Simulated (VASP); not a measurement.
## SbAs in VASP: the effect of strain

The system is SbAs.

```
Sb As
1.0
     1.95141    1.12664    3.71659
    -1.95141    1.12664    3.71659
     0.00000   -2.25329    3.71659
Sb As
1 1
Cartesian
  0.0000 0.0000 8.5954
  0.0000 0.0000 2.5544
```

The cell is a database's computed one.

The cell isn't the ideal one: strain = -0.04.

Alike in all runs:

```yaml
Program: VASP 6.6.1
Task: relaxation of the atoms
Functional: PBE
Potentials_or_basis: VASP PAW PBE potentials, release 64 (Sb, As)
Cutoff: 520 eV
k_mesh: 8 × 8 × 8
Occupations: fermi-dirac, width 0.05 eV
Spin: no spin polarisation
Strain_kind: biaxial_xy
Further_INCAR_settings: ALGO = Normal; EDIFF = 1e-07; IBRION = 2; EDIFFG = -0.005; NSW = 40
```

Each run relaxes the cell or the atoms first.

```tsv
strain	pressure (GPa)
-0.04	5.0
-0.02	2.8
-0.01	1.7
0	0.6
0.01	-0.4
0.02	?
0.04	-3.0
```

What does the run with strain 0.02 give?

Pressure -1.4 GPa.

Worked out: A parabola through the other rows of the pressure, of slope -91.3 GPa per unit of strain there, gives -1.3 GPa, against the run's -1.4.

Run times: 7 timed runs behind this (PBE relaxation; inputs of 2 atoms) took 88 s to 2.4 min of wall time each (median 1.8 min), on one MPI rank of AMD EPYC 7R43 (Zen 3). Launch command: `mpirun -np 1 vasp_std > vasp.out`. The hosts were shared, so the times are rough.
